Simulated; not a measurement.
KRb$_{2}$CrF$_{6}$: pressure against volume

KRb$_{2}$CrF$_{6}$, Fm-3m, a = 8.969 Å. The structure is a COD entry; whether it is the stable form wasn't checked. The program: PBE, PAW, 420 eV, Γ-centred 6×6×6 mesh on 10 atoms, Gaussian smearing 0.02 eV; collinear spin, largest moment 2.4 μB. Shape and atoms are relaxed at each volume; pressure is positive in compression.

| V (Å³/atom) | P (GPa) |
| --- | --- |
| 15.874 | ? |
| 16.416 | 4.29 |
| 16.957 | 2.57 |
| 17.498 | 1.17 |
| 18.039 | 0.00 |
| 18.580 | -0.94 |
| 19.121 | -1.72 |
| 19.843 | -2.55 |

Question: Take V0 = 18.039 Å³/atom, fit the third-order Birch–Murnaghan form to the other rows, and predict the missing pressure.

Answer: With the Eulerian strain f = ½[(V0/V)^(2/3) − 1] and y = P/[3f(1 + 2f)^(5/2)], the form is the line y = B0 + 1.5 B0 (B0′ − 4) f. Rows (f, y): 0.03244, 37.7; 0.02105, 36.7; 0.01025, 36.2; -0.00975, 33.8; -0.01904, 33.2; -0.03078, 32.4. Means f = 0.0006950, y = 35.000; Σ(Δf)² = 0.003003, ΣΔfΔy = 0.2617; the slope is their ratio. y = 34.94 + 87.15 f GPa, so B0 = 34.9 GPa and B0′ = 4 + 2 × (87.15)/(3 × 34.94) = 5.66. At V = 15.874, f = 0.04449, y = 38.82 and P = 6.41 GPa. The run gave 6.36 GPa, so the fit is 0.05 GPa too high, a small miss on the scale of the series.

The cell holds one magnetic atom, so it can only be ferromagnetic; an antiferromagnetic order may lie lower.

Cost: 8 runs of about 19 core-minutes in all, on AMD EPYC (Zen 3) (shared hosts).